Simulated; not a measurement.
Crystal: BeSe.

```
CELL_PARAMETERS angstrom
0.00000 2.53500 2.53500
2.53500 0.00000 2.53500
2.53500 2.53500 0.00000
ATOMIC_POSITIONS crystal
Se 0.75000 0.75000 0.75000
Be 0.00000 0.00000 0.00000
```

Base run:

* Program: an electronic-structure code
* Functional: LDA
* Potentials or basis: built-in PAW
* Cutoff: 420 eV (not typed: the program's choice for these potentials)
* k mesh: 7 × 7 × 7
* Occupations: fermi-dirac, width 0.05 eV
* Spin: spin-orbit coupling, no magnetisation

Its results: band gap on the k mesh 2.38 eV, indirect (least direct gap 4.34 eV); pressure 0.6 GPa.

Task: The run is repeated on the same cell with these changes: functional from LDA to PBE. What comes out?

Result: Band gap on the k mesh 2.53 eV, indirect (least direct gap 4.55 eV); pressure 5.4 GPa.

PBE binds less tightly than LDA, so the same cell stands under more pressure.

Caveats: the k mesh misses the band edges, so the gap on the mesh is wider than the one along the path; the PAW data sets come from PBE, with cores solved anew for the run's functional, which leaves a small shift of forces and pressure (some runs).

Wall-clock times with 2 atoms in the input: LDA band structure with spin-orbit coupling, 6.5 s; PBE band structure with spin-orbit coupling, 6.6 s. They ran on 2 threads of Arm Neoverse V2. This isn't a like-for-like benchmark. The hosts were shared, and the program was a development build.
